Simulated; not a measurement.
# YbZn under compression and expansion

```
Yb Zn
1.0
     3.62900    0.00000    0.00000
     0.00000    3.62900    0.00000
     0.00000    0.00000    3.62900
Yb Zn
1 1
Direct
  0.00000 0.00000 0.00000
  0.50000 0.50000 0.50000
```

The cell is COD entry 1523386, as deposited and not checked against the literature; nothing was relaxed.

Where the f shell is localised, expect the real compound to differ from this run without U.

Spin–orbit coupling is left out, though it moves levels of the heavy atoms by tenths of an eV or more.

Levels of theory: DFT, PBE, all-electron LAPW, scalar-relativistic; DFT, PBE, PAW with the program's default frozen-core files, scalar-relativistic.

For LAPW: a Γ-centred 11×11×11 k mesh, Fermi–Dirac smearing of 0.05 eV, basis error target 1 meV/atom, no spin polarisation. PAW takes a cutoff of 420 eV at this cell. The runs share mesh, smearing and spin set-up. Plane-wave (PAW) pressures include the program's estimate of the Pulay term.

The cell above is scaled evenly, with fractional coordinates and shape held.

(1) Estimate the equilibrium volume and bulk modulus that all-electron LAPW gives for this fixed shape.

Results:

(1) V0 = 23.15 Å³/atom, B0 = 42 GPa, B0′ = 4.6, from a third-order Birch–Murnaghan fit to these pressures:
| V/V(cell) | V (Å³/atom) | P, LAPW (GPa) | P, PAW (GPa) |
| --- | --- | --- | --- |
| 0.9405 | 22.474 | 1.34 | 1.34 |
| 0.9700 | 23.179 | -0.06 | -0.06 |
| 1.0000 | 23.896 | -1.26 | -1.26 |
| 1.0300 | 24.613 | -2.27 | -2.27 |
| 1.0600 | 25.330 | -3.11 | -3.11 |

Time and hardware: 10 timed runs behind this (inputs of 2 atoms) took 6.1 to 54 s of wall time each (median 23 s), on one thread of Arm Neoverse V1. Launch command: `dft run input.yaml --threads 1 --pin off --max-ram 3072MiB --backend cpu --events-out ev --progress --plain --runs-dir out`. The hosts were shared with other jobs. The program was a development build.
